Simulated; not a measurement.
A 3-atom cell of ZrO2 started from a crystallographic database (r2SCAN geometry), in the program:

```cif
data_structure
_symmetry_space_group_name_H-M 'Fm-3m'
_symmetry_Int_Tables_number 225
_cell_length_a 5.0894
_cell_length_b 5.0894
_cell_length_c 5.0894
_cell_angle_alpha 90.000
_cell_angle_beta 90.000
_cell_angle_gamma 90.000
_cell_volume 131.83
loop_
_atom_site_label
_atom_site_type_symbol
_atom_site_symmetry_multiplicity
_atom_site_Wyckoff_symbol
_atom_site_fract_x
_atom_site_fract_y
_atom_site_fract_z
_atom_site_occupancy
Zr1 Zr 4 a 0.00000 0.00000 0.00000 1
O1 O 8 c 0.25000 0.75000 0.75000 1
```

G0W0@PBE with 123 empty bands, a screening cutoff of 140 eV and a 4×4×4 mesh (PAW, contour deformation) gives 4.741 eV over the mesh points, from a PBE gap of 3.361 eV; it sums over 135 bands with 137 plane waves in the screening and a wave cutoff of 420 eV. G0W0 values are finite-basis, finite-mesh values. Calculated for a static, non-magnetic cell.

(1) Estimate the gap with empty bands 227, screening cutoff 210 eV.

(2) Estimate the gap with frequency model Godby-Needs pole.

(3) Estimate the gap with empty bands 53, screening cutoff 80 eV.

(4) Estimate the gap with potentials of the kind norm-conserving, with them a wave cutoff of 1240 eV.

Answers

(1) 4.846 eV (+0.105 eV), from a Kohn-Sham gap of 3.361 eV.

(2) 4.695 eV (-0.046 eV), from a Kohn-Sham gap of 3.361 eV.

(3) 4.639 eV (-0.102 eV), from a Kohn-Sham gap of 3.361 eV.

(4) 4.736 eV (-0.005 eV), from a Kohn-Sham gap of 3.363 eV.

Run times: 5 timed runs behind this (inputs of 3 atoms) took 2.5 to 20 s of wall time each (median 7.8 s), on 2 threads of Arm Neoverse V2. Launch command: `dft run input.yaml --threads 2 --pin off --max-ram 3686MiB --backend cpu --events-out ev --progress --plain --runs-dir out`. The hosts were shared with other jobs. The program was a development build.
